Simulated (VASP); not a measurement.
Runs of VASP 6.6.1 on MgSe. Symmetry: F-43m, No. 216, cubic system. Conventional cell: a = 5.938 Å, b = 5.938 Å, c = 5.938 Å, α = 90.00°, β = 90.00°, γ = 90.00°. Se (site symmetry -43m) has 4 Mg at 2.57 Å as nearest neighbours. Mg (site symmetry -43m) has 4 Se at 2.57 Å as nearest neighbours. The cell comes from a database or a generator and needn't be the stable form of this composition.

| task | level | cell | k mesh | cutoff (eV) | grid for exact exchange (PRECFOCK) | exchange at q = 0 | ions in elastic constants | mesh quality | gap on the mesh (eV) | pressure (GPa) | relaxed volume (Å³/atom) |
| --- | --- | --- | --- | --- | --- | --- | --- | --- | --- | --- | --- |
| relaxation of cell and atoms | r2SCAN | relaxed | 8 × 8 × 8 | 600 | - | - | - | not flagged | 3.34 | 0.0 | - |
| relaxation of the atoms | r2SCAN | atoms relaxed from: atoms moved at random, drawn with an rms of 0.1 Å | 8 × 8 × 8 | 520 | - | - | - | not flagged | 3.34 | 0.0 | - |
| relaxation of cell and atoms | revTPSS | relaxed | 8 × 8 × 8 | 600 | - | - | - | not flagged | 2.88 | 0.0 | (a) |
| relaxation of cell and atoms | r2SCAN50 | relaxed | 4 × 4 × 4 | 600 | Fast | truncated | - | coarse | 6.24 | 0.0 | 25.60 |
| relaxation of cell and atoms | r2SCAN+rVV10 | relaxed | 8 × 8 × 8 | 600 | - | - | - | not flagged | (b) | 0.0 | 25.96 |

Alike in all rows: potentials or basis VASP PAW PBE potentials, release 64 (Se, Mg); no spin polarisation; smearing gaussian 0.05 eV.

Question: Fill in the values left out.

Answer: (a) 26.55; (b) 3.31.

Caveats: some runs use coarse meshes; the PAW data sets were made with another functional, which shifts forces and pressure a little; the relaxation stopped at its first step, so nothing moved (some runs).

A k mesh can miss the band edges, and the runs leave out spin-orbit coupling on Se.

Runs at the PBE level aren't shown here.

Time and hardware: 5 timed runs behind this (inputs of 2 atoms) needed 46 s to 9.5 min of wall time each (median 2.6 min), on one MPI rank of Intel Xeon 6975P-C (Granite Rapids). Of these: r2SCAN cell relaxation, 46 s; revTPSS cell relaxation, 93 s; r2SCAN50 cell relaxation, 2.6 min; r2SCAN relaxation, 9.5 min. Launch command: `mpirun -np 1 vasp_std > vasp.out`. This isn't a like-for-like benchmark. The hosts were shared with other jobs.
